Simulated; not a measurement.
# MnRh: strain energy, fitted

MnRh, Pm-3m, a = 3.033 Å. The structure is a COD entry; whether it is the stable form wasn't checked. The program: PBE, PAW, 420 eV, Γ-centred 14×14×14 mesh on 2 atoms, Gaussian smearing 0.10 eV; collinear spin, largest moment 3.5 μB. Series: biaxial strain in the a-b plane, c and atoms relaxed; x is the strain in per cent. y is the free energy over the unstrained cell, V0 = 13.945 Å³/atom.

```
x (%) y (meV/atom)
 -6.0             ?
 -4.0         36.50
 -2.0          9.09
  0.0          0.00
  2.0          8.60
  4.0         32.91
  6.0         70.57
```

Question: Fit y = c2 x² + c3 x³ to the other rows, turn c2 into a modulus, and predict the missing energy.

Answer: Least squares on the rows shown. y = 2.1602 x² − 0.032531 x³. In eV per unit strain² c2 is 21.60; M is the biaxial modulus (E = M V0 ε²): 21.60 × 160.2 / (13.945) = 248 GPa. At x = -6.0 the fit asked for gives 84.79 meV/atom. The run gave 64.52 meV/atom, so the fit is 20.27 meV/atom too high, 29 % of the span of the series, against an rms of 0.25 meV/atom on the fitted rows. The row lies outside the fitted range. With a term in x⁴ added, a fit to the same known rows predicts 82.61 meV/atom, no real gain. The records add, with no proof that it causes the miss: the moment goes from 4.03 to 3.72 μB between the run one row down and this one.

Only parallel moments were tried here. The moments are parallel here; the real alloy orders antiferromagnetically, with another cell and stiffness.

Wall times with 2 atoms in the input, where recorded: PBE single point, 13 s; PBE cell relaxation (6 runs), 77 s to 2.5 min each. They ran on one thread (processor not recorded). This isn't a like-for-like benchmark. The program was a development build.
